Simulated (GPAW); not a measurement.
# Zn2SeS (P-4m2) in GPAW: a series of runs

Aim: see how the results for Zn2SeS move with the level of theory and the settings. Levels: PBEsol, LDA. Tasks: band structure.

All numbers are computed with GPAW 26.7.0; they aren't measurements. Logs are shortened: lines on timing, memory, paths and dates and some standing lists are left out, and cuts for length are marked. The log counts tension as positive stress, the text compression.

### Step 1. The crystal as given

Symmetry: P-4m2, No. 115, tetragonal system. Conventional cell: a = 3.909 Å, b = 3.909 Å, c = 5.522 Å, α = 90.00°, β = 90.00°, γ = 90.00°. Se (site symmetry -4m2) is surrounded by 4 Zn at 2.44 Å. Zn (site symmetry 2mm) is surrounded by 2 S at 2.35 Å and 2 Se at 2.44 Å. Around S (site symmetry -4m2) lie 4 Zn at 2.35 Å.

The cell comes from a database or a generator and needn't be the stable form of this composition.

### Step 2. Band structure, PBEsol

run.py reads:

```python
from ase import Atoms
from ase.dft.bandgap import bandgap
from ase.io import write
from ase.units import GPa
from gpaw import GPAW, PW, setup_paths

setup_paths.insert(0, '.')

atoms = Atoms(['Se', 'Zn', 'Zn', 'S'],
              cell=[[3.90928706, 0.0, 0.0],
                    [0.0, 3.90928706, 0.0],
                    [0.0, 0.0, 5.52211514]],
              scaled_positions=[[0.0, 0.0, 0.5],
                                [0.0, 0.5, 0.23693637],
                                [0.5, 0.0, 0.76306363],
                                [0.5, 0.5, 0.0]],
              pbc=True)

calc = GPAW(mode=PW(600),
            xc='PBEsol',
            kpts={'size': (6, 6, 4), 'gamma': True},
            occupations={'name': 'fermi-dirac', 'width': 0.05},
            nbands=31,
            convergence={'density': 1e-05, 'energy': 1e-05},
            maxiter=150,
            txt='gpaw.txt')
atoms.calc = calc
energy = atoms.get_potential_energy()
forces = atoms.get_forces()
stress = atoms.get_stress()
calc.write('gs.gpw')
write('result.traj', atoms)
print(f'Energy: {energy:.6f} eV')
print('Forces (eV/A):')
print(forces.round(4))
print('Stress (GPa):', (stress / GPa).round(3))
print('Fermi level:', round(calc.get_fermi_level(), 4), 'eV')
print(f'Gap: {bandgap(calc)[0]:.4f} eV, direct: {bandgap(calc, direct=True)[0]:.4f} eV')

path = atoms.cell.bandpath('GXMGZRAZ,XR,MA', npoints=100, eps=1e-4)
bs_calc = calc.fixed_density(kpts=path, symmetry='off', nbands=49,
                             convergence={'bands': 'CBM+6.0', 'eigenstates': 1e-6}, txt='bands.txt')
bs = bs_calc.band_structure()
bs.write('bs.json')
print(f'Gap on the path: {bandgap(bs_calc)[0]:.4f} eV')
```

Potentials or basis: PAW data sets generated in the run's folder for this functional, pw.

Launch:

```
$ gpaw-setup -f PBEsol S Se Zn
$ OMP_NUM_THREADS=1 python run.py
```

gpaw.txt:

```text
__  _  _
 | _ |_)|_||  |
 |__||  | ||/\| - 26.7.0

Input parameters:
  mode=PW(ecut=600.0),
  convergence={'density': 1e-05, 'energy': 1e-05},
  kpts=MonkhorstPack(size=(6, 6, 4), gamma=True),
  maxiter=150,
  nbands=31,
  occupations=Occupations(name='fermi-dirac', width=0.05),
  xc=XC(name='PBEsol')

Diagonalizing LCAO Hamiltonian
Converting LCAO to pw mode
   .---------.
  /|         |
 * |         |
 | |         |
 | |  Zn     |
 | |         |
 Sen         |
 | .---------.
 |/    S    /
 *---------*

Atoms  # Å, Bohr magnetons
|   | symbol |        x |        y |        z |    initial magnetic moments |
|---|--------|----------|----------|----------|-----------------------------|
| 0 |     Se | 0.000000 | 0.000000 | 2.761058 | ( 0.0000,  0.0000,  0.0000) |
| 1 |     Zn | 0.000000 | 1.954644 | 1.308390 | ( 0.0000,  0.0000,  0.0000) |
| 2 |     Zn | 1.954644 | 0.000000 | 4.213725 | ( 0.0000,  0.0000,  0.0000) |
| 3 |      S | 1.954644 | 1.954644 | 0.000000 | ( 0.0000,  0.0000,  0.0000) |

Unit cell  # Å
| periodic |        x |        y |        z |  lengths |    angles |
|----------|----------|----------|----------|----------|-----------|
|      yes | 3.909287 | 0.000000 | 0.000000 | 3.909287 | 90.000000 |
|      yes | 0.000000 | 3.909287 | 0.000000 | 3.909287 | 90.000000 |
|      yes | 0.000000 | 0.000000 | 5.522115 | 5.522115 | 90.000000 |

Number of symmetries: 8
Symmetry operations  # r_c * U_cc + t_c -> r_c
|   | kind |            matrix            |
|---|------|------------------------------|
| 0 |  E   |  1, 0, 0,  0, 1, 0,  0, 0, 1 |
| 1 |  σ   |  1, 0, 0,  0,-1, 0,  0, 0, 1 |
| 2 |  C2  |  0, 1, 0,  1, 0, 0,  0, 0,-1 |
| 3 |  S4  |  0, 1, 0, -1, 0, 0,  0, 0,-1 |
| 4 |  S4  |  0,-1, 0,  1, 0, 0,  0, 0,-1 |
| 5 |  C2  |  0,-1, 0, -1, 0, 0,  0, 0,-1 |
| 6 |  σ   | -1, 0, 0,  0, 1, 0,  0, 0, 1 |
| 7 |  C2  | -1, 0, 0,  0,-1, 0,  0, 0, 1 |

BZ-sampling:
  Number of BZ points: 144
  Number of IBZ points: 30

  Monkhorst-Pack size: [6, 6, 4]
  Monkhorst-Pack shift: [0.08333333333333333, 0.08333333333333333, 0.125]

K-points  # in reciprocal-cell coordinates
|     |                                coordinates |     weight |
|-----|--------------------------------------------|------------|
|   0 | (  0.00000000,   0.00000000,   0.00000000) | 0.00694444 |
|   1 | (  0.00000000,   0.00000000,   0.25000000) | 0.01388889 |
|   2 | (  0.00000000,   0.00000000,   0.50000000) | 0.00694444 |
|   3 | (  0.16666667,   0.00000000,   0.00000000) | 0.02777778 |
|   4 | (  0.16666667,   0.00000000,   0.25000000) | 0.05555556 |
|   5 | (  0.16666667,   0.00000000,   0.50000000) | 0.02777778 |
|   6 | (  0.16666667,   0.16666667,   0.00000000) | 0.02777778 |
|   7 | (  0.16666667,   0.16666667,   0.25000000) | 0.05555556 |
|   8 | (  0.16666667,   0.16666667,   0.50000000) | 0.02777778 |
|   9 | (  0.33333333,   0.00000000,   0.00000000) | 0.02777778 |
| ... |                                            |            |
|  29 | (  0.50000000,   0.50000000,   0.50000000) | 0.00694444 |

Plane wave coefficients: 2848
Cutoff: 600.0 eV

Spin-components: 1 (collinear spins)
Bands:           31
Projectors:      22
Spin-degeneracy: 2
Datatype:        complex128

Parallelization:
  kpt:    1
  domain: 1
  band:   1

Density:
  Valence electrons: 36.0
  Components: 1
  Grid points: [24 24 32]
  Charge: 0.0  # |e|

Potential:
  Grid points: [24 24 32]

species:
  Se:
    name:    Selenium
    Z:       34.0
    valence: 6
    core:    28
    charge:  0.0  # [|e|]
    compensation charges:
      type: gauss
      rc: 0.27  # [Å]
      lmax: 2
    cutoffs:
      filter: 1.77  # [Å]
      core: 2.67  # [Å]
    projectors
    | kind |    occ | energy [eV] | rcut [Å] |
    |------|--------|-------------|----------|
    |   4s |  2.000 |     -17.281 |    0.847 |
    |   4p |  4.000 |      -6.511 |    1.005 |
    |    s |        |       9.930 |    0.847 |
    |    p |        |      20.700 |    1.005 |
    |    d |        |       0.000 |    0.847 |

    Using partial waves for Se as LCAO basis

  Zn:
    name:    Zinc
    Z:       30.0
    valence: 12
    core:    18
    charge:  0.0  # [|e|]
    compensation charges:
      type: gauss
      rc: 0.37  # [Å]
      lmax: 2
    cutoffs:
      filter: 2.14  # [Å]
      core: 2.28  # [Å]
    projectors
    | kind |    occ | energy [eV] | rcut [Å] |
    |------|--------|-------------|----------|
    |   4s |  2.000 |      -5.996 |    1.286 |
    |   4p |  0.000 |      -1.076 |    1.270 |
    |   3d | 10.000 |     -10.170 |    1.180 |
    |    s |        |      21.215 |    1.286 |
    |    p |        |      26.135 |    1.270 |
    |    d |        |      17.041 |    1.180 |

    Using partial waves for Zn as LCAO basis

  S:
    name:    Sulfur
    Z:       16.0
    valence: 6
    core:    10
    charge:  0.0  # [|e|]
    compensation charges:
      type: gauss
      rc: 0.24  # [Å]
      lmax: 2
    cutoffs:
      filter: 1.77  # [Å]
      core: 1.66  # [Å]
    projectors
    | kind |    occ | energy [eV] | rcut [Å] |
    |------|--------|-------------|----------|
    |   3s |  2.000 |     -17.192 |    0.974 |
    |   3p |  4.000 |      -6.978 |    0.979 |
    |    s |        |      10.020 |    0.974 |
    |    p |        |      20.234 |    0.979 |
    |    d |        |       0.000 |    0.900 |

    Using partial waves for S as LCAO basis

Reference energy: -174544.022155  # eV

eigensolver:
[... 26 lines left out ...]
convergence criteria:
- Maximum integral of absolute [dens]ity change: 1e-05 electrons / valence electron
- Maximum [total energy] change in last 3 cyles: 1e-05 eV / valence electron
- Maximum integral of absolute [eigenst]ate change: 4e-08 eV^2 / valence electron
maximum number of iterations: 150

SCF iterations
|iter     | |      energy | eigst |  dens |
|---------|-|-------------|-------|-------|
|iter:   1| |  -15.047663 | +0.06 |       |
|iter:   2| |  -14.914284 | -1.73 | -1.23 |
|iter:   3| |  -14.463147 | -1.47 | -1.28 |
|iter:   4| |  -14.461054 | -2.58 | -1.82 |
|iter:   5| |  -14.462859 | -3.81 | -2.29 |
|iter:   6| |  -14.462825 | -4.54 | -3.00 |
|iter:   7| |  -14.462871c| -5.50 | -3.52 |
|iter:   8| |  -14.462880c| -6.29 | -3.94 |
|iter:   9| |  -14.462880c| -7.88c| -4.93 |
|iter:  10| |  -14.462880c| -7.57c| -5.27c|

Converged in 10 steps
Energy contributions relative to reference atoms: (reference = -174544.022155)

Energy contributions:
  Kinetic:          18.942838
  Coulomb:         -16.027154
  Zero:              0.005620
  External:          0.000000
  Xc:              -17.384184
  Entropy:          -0.000000
  Spinorbit:         0.000000
  ----------------------------
  Free energy:     -14.462880
  Extrapolated:    -14.462880

dipole moment: (-21.811827, -21.811827, -17.674922)  # |e|*Ang

Fermi level: 4.586
Eigenvalues  # (at kpt = [0.000, 0.000, 0.000])
| band index |      eig [eV] | occ [0-2] |
|------------|---------------|-----------|
|          0 |        -9.478 |     2.000 |
|        ... |               |           |
|         10 |        -2.214 |     2.000 |
|         11 |        -2.071 |     2.000 |
|         12 |        -0.946 |     2.000 |
|         13 |         1.470 |     2.000 |
|         14 |         1.470 |     2.000 |
|         15 |         3.751 |     2.000 |
[... 8 lines left out ...]
|         24 |        14.414 |     0.000 |
|         25 |        14.519 |     0.000 |
|        ... |               |           |
|         30 |        17.437 |     0.000 |

Gap: 1.489 eV
Transition (v -> c):
  (s=0, k=0, n=17, [0.00, 0.00, 0.00]) -> (s=0, k=0, n=18, [0.00, 0.00, 0.00])
No difference between direct/indirect transitions

Forces  # eV/Ang
|        x |       y |        z |
|----------|---------|----------|
|  0.00000 | 0.00000 |  0.00000 |  # Se   0
| -0.00000 | 0.00000 | -0.00112 |  # Zn   1
|  0.00000 | 0.00000 |  0.00112 |  # Zn   2
|  0.00000 | 0.00000 |  0.00000 |  # S    3

Stress tensor  # eV/Ang^3
|        x |        y |        z |
|----------|----------|----------|
| 0.007566 | 0.000000 | 0.000000 |
| 0.000000 | 0.007566 | 0.000000 |
| 0.000000 | 0.000000 | 0.007533 |

# Writing to gs.gpw (mode='')
```

Run time: 3.9 min. Hardware: 1 thread of Intel Xeon Platinum 8259CL at 2.50GHz (Skylake/Cascade Lake), shared host; peak memory 0.55 GiB.

What came out:

| Quantity | Value |
| --- | --- |
| Free energy | -14.4629 eV |
| Pressure | -1.2 GPa |
| Band gap on the k mesh | 1.49 eV, direct |
| Band gap along the path | 1.49 eV, direct |

Levels at the corners of the path, in eV from the valence-band top:
```tsv
point	band 14	band 15	band 16	band 17	band 18	band 19	band 20	band 21	band 22	band 23
Γ	-2.34	-2.34	-0.06	0.00	0.00	1.49	3.01	3.58	5.97	5.97
X	-4.07	-2.65	-2.60	-1.33	-0.62	4.12	4.59	5.99	6.44	6.96
M	-4.78	-2.50	-2.28	-2.28	-2.08	2.73	3.20	3.62	3.62	10.30
Γ	-2.34	-2.34	-0.06	0.00	0.00	1.49	3.01	3.58	5.97	5.97
Z	-2.80	-1.66	-1.66	-0.98	-0.98	3.85	3.89	4.24	4.40	8.15
R	-5.27	-1.30	-0.98	-0.89	-0.56	2.64	2.89	6.33	6.37	6.61
A	-4.76	-2.92	-2.84	-2.84	-2.73	5.36	5.46	5.69	5.69	7.26
Z	-2.80	-1.66	-1.66	-0.98	-0.98	3.85	3.89	4.24	4.40	8.15
X	-4.07	-2.65	-2.60	-1.33	-0.62	4.12	4.59	5.99	6.44	6.96
R	-5.27	-1.30	-0.98	-0.89	-0.56	2.64	2.89	6.33	6.37	6.61
M	-4.78	-2.50	-2.28	-2.28	-2.08	2.73	3.20	3.62	3.62	10.30
A	-4.76	-2.92	-2.84	-2.84	-2.73	5.36	5.46	5.69	5.69	7.26
```

### Step 3. Band structure, LDA

run.py: that of step 2 with these lines changed.

```diff
@@ -4,5 +4,3 @@
 from ase.units import GPa
-from gpaw import GPAW, PW, setup_paths
-
-setup_paths.insert(0, '.')
+from gpaw import GPAW, PW
 
@@ -19,3 +17,3 @@
 calc = GPAW(mode=PW(600),
-            xc='PBEsol',
+            xc='LDA',
             kpts={'size': (6, 6, 4), 'gamma': True},
```

Potentials or basis: the program's PAW data sets (release 1.2.1) made for this functional, pw.

Launch:

```
$ OMP_NUM_THREADS=1 python run.py
```

Wall time 3.8 min (1 thread of Intel Xeon Platinum 8259CL at 2.50GHz (Skylake/Cascade Lake), shared host); peak memory 0.55 GiB.

It converged, with:

```
Free energy             : -15.6886 eV
Pressure                : -3.9 GPa
Largest force           : 0.009 eV/Å
Band gap on the k mesh  : 1.37 eV, direct
Band gap along the path : 1.37 eV, direct
```

Forces in eV/Å, atoms in the order of the input:
```
Se   0.000  0.000  0.000
Zn   0.000  0.000  0.009
Zn   0.000  0.000 -0.009
S    0.000  0.000  0.000
```

Levels at the corners of the path, in eV from the valence-band top:
| point | band 14 | band 15 | band 16 | band 17 | band 18 | band 19 | band 20 | band 21 | band 22 | band 23 |
| --- | --- | --- | --- | --- | --- | --- | --- | --- | --- | --- |
| Γ | -2.34 | -2.34 | -0.06 | 0.00 | 0.00 | 1.37 | 2.97 | 3.51 | 5.92 | 5.92 |
| X | -4.10 | -2.66 | -2.61 | -1.33 | -0.62 | 4.04 | 4.51 | 5.96 | 6.39 | 6.90 |
| M | -4.83 | -2.50 | -2.27 | -2.27 | -2.08 | 2.69 | 3.17 | 3.55 | 3.55 | 10.20 |
| Γ | -2.34 | -2.34 | -0.06 | 0.00 | 0.00 | 1.37 | 2.97 | 3.51 | 5.92 | 5.92 |
| Z | -2.84 | -1.66 | -1.66 | -0.98 | -0.98 | 3.77 | 3.83 | 4.17 | 4.34 | 8.10 |
| R | -5.29 | -1.29 | -0.98 | -0.89 | -0.56 | 2.55 | 2.79 | 6.30 | 6.34 | 6.58 |
| A | -4.80 | -2.92 | -2.84 | -2.84 | -2.73 | 5.35 | 5.43 | 5.61 | 5.61 | 7.20 |
| Z | -2.84 | -1.66 | -1.66 | -0.98 | -0.98 | 3.77 | 3.83 | 4.17 | 4.34 | 8.10 |
| X | -4.10 | -2.66 | -2.61 | -1.33 | -0.62 | 4.04 | 4.51 | 5.96 | 6.39 | 6.90 |
| R | -5.29 | -1.29 | -0.98 | -0.89 | -0.56 | 2.55 | 2.79 | 6.30 | 6.34 | 6.58 |
| M | -4.83 | -2.50 | -2.27 | -2.27 | -2.08 | 2.69 | 3.17 | 3.55 | 3.55 | 10.20 |
| A | -4.80 | -2.92 | -2.84 | -2.84 | -2.73 | 5.35 | 5.43 | 5.61 | 5.61 | 7.20 |
